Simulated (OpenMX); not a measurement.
BiO in OpenMX: the effect of dispersion

BiO:

```
Bi O
1.0
     1.99990    1.15464    3.12233
    -1.99990    1.15464    3.12233
     0.00000   -2.30928    3.12233
Bi O
1 1
Direct
  0.00727 0.00727 0.00727
  0.26773 0.26773 0.26773
```

The cell comes from a database or a generator and needn't be the stable form of this composition.

Alike in all runs:

```yaml
Program: OpenMX 3.8.5
Task: single point
Functional: PBE
Potentials_or_basis: OpenMX 2013 PBE set, Bi8.0-s3p2d2f1, O6.0-s2p2d1, grid cutoff 500 Ry
k_mesh: 7 × 7 × 7
Occupations: fermi-dirac, width 0.05 eV
Spin: no spin polarisation
```

```tsv
dispersion	pressure (GPa)
none	?
D3	2.2
D3(BJ)	1.2
D4	1.0
```

Question: What does the run with dispersion none give?

Answer: Pressure 3.1 GPa.

Caveats: the basis of atomic orbitals isn't converged, which shifts pressures, moduli and gaps; an odd number of electrons without spin polarisation forces a metal; a magnetic or distorted state may lie lower; pairwise dispersion overbinds metals, which lowers pressure and volume (some runs).

Wall time of the runs with 2 atoms in the input: PBE single point, 77 s; PBE+D3 single point, 79 s; PBE+D3(BJ) single point, 80 s; PBE+D4 single point, 81 s. They ran on one thread of AMD EPYC 9R45 (Zen 5). Each time covers all that its run computed. The hosts were shared, so the times are rough.
